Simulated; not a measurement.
CSO:

```xyz
3
Lattice="2.6007 -3.6279 0.0000 2.6007 3.6279 0.0000 -0.9310 0.0000 4.1416" Properties=species:S:1:pos:R:3 pbc="T T T"
S     0.6916    0.0000    4.1354
O     3.6703    0.0000    1.8075
C     2.7876    0.0000    1.0286
```

The cell comes from a database or a generator and needn't be the stable form of this composition.

Base run:

* Program: an electronic-structure code
* Functional: LDA
* Potentials or basis: all-electron LAPW, scalar-relativistic
* Cutoff: 790 eV (chosen from the basis error)
* Basis error allowed: 0.002 eV/atom
* k mesh: 7 × 7 × 7
* Occupations: fermi-dirac, width 0.05 eV
* Spin: no spin polarisation

Its results: band gap on the k mesh 4.78 eV, indirect (least direct gap 4.86 eV); pressure -2.2 GPa; largest force 1.404 eV/Å.

The run is repeated on the same cell with these changes: functional from LDA to r2SCAN. What comes out?

Band gap on the k mesh 5.37 eV, indirect (least direct gap 5.45 eV); pressure -1.7 GPa; largest force 1.686 eV/Å.

r2SCAN gives the wider gap, since meta-GGAs in the generalised Kohn-Sham scheme recover part of the derivative discontinuity.

Caveats: forces of over 1 eV/Å show positions far from the minimum, so gaps and moduli don't describe the material at rest.

Wall-clock times with 3 atoms in the input: LDA band structure, 2.7 min; r2SCAN band structure, 2.8 min. They ran on 2 threads of Arm Neoverse V2. The times give a sense of scale, and aren't a controlled comparison. The hosts were shared, and the program was a development build.
